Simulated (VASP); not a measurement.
Here is a VASP 6.6.1 calculation.

File INCAR:

```
ALGO     = Normal         # electronic algorithm
EDIFF    = 1E-8           # SCF threshold, eV
ENCUT    = 520            # plane-wave cutoff, eV
GGA      = PE             # functional
ISIF     = 2              # what is computed and relaxed
ISMEAR   = -1             # smearing method
LASPH    = True           # aspherical terms in the spheres
LCHARG   = False          # write CHGCAR
LEFG     = True         
LREAL    = False          # projectors in reciprocal space
LWAVE    = False          # write WAVECAR
NBANDS   = 22             # bands
NELM     = 100            # most SCF steps
PREC     = Accurate       # precision mode
SIGMA    = 0.05           # smearing width, eV
```

The input KPOINTS:

```
k-points
0
Gamma
  8 8 10
```

POSCAR

```
NaHg2
1.0
    5.0289992398      0.0000000000      0.0000000000
   -2.5144996199      4.3552410973      0.0000000000
    0.0000000000      0.0000000000      3.2304000000
Na Hg
1 2
Direct
    0.0000000000      0.0000000000      0.0000000000
    0.3333333333      0.6666666667      0.5000000000
    0.6666666667      0.3333333333      0.5000000000
```

Potentials or basis: VASP PAW PBE potentials, release 64 (Na_pv, Hg).

Launch:

```bash
$ cat potpaw_PBE.64/Na_pv/POTCAR potpaw_PBE.64/Hg/POTCAR > POTCAR
$ mpirun -np 1 vasp_std > vasp.out
```

**Question.** What does it give for the pressure?

**Answer.** 3.0 GPa.

**Question.** Predict the band gap on the k mesh.

**Answer.** None (metal or under the smearing width).

Electric field gradients, principal values (V/Å²):
| atom | Vxx | Vyy | Vzz |
| --- | --- | --- | --- |
| 1 Na | -2.514 | -2.523 | 5.037 |
| 2 Hg | -78.394 | -78.394 | 156.788 |
| 3 Hg | -78.394 | -78.394 | 156.788 |

Spin-orbit coupling is left out, which matters for the levels of Hg.

The VASP run behind this (3 atoms in its input) took 37 s (wall time) on one MPI rank of Intel Xeon Platinum 8488C (Sapphire Rapids). The host was shared with other jobs, which can slow a run.
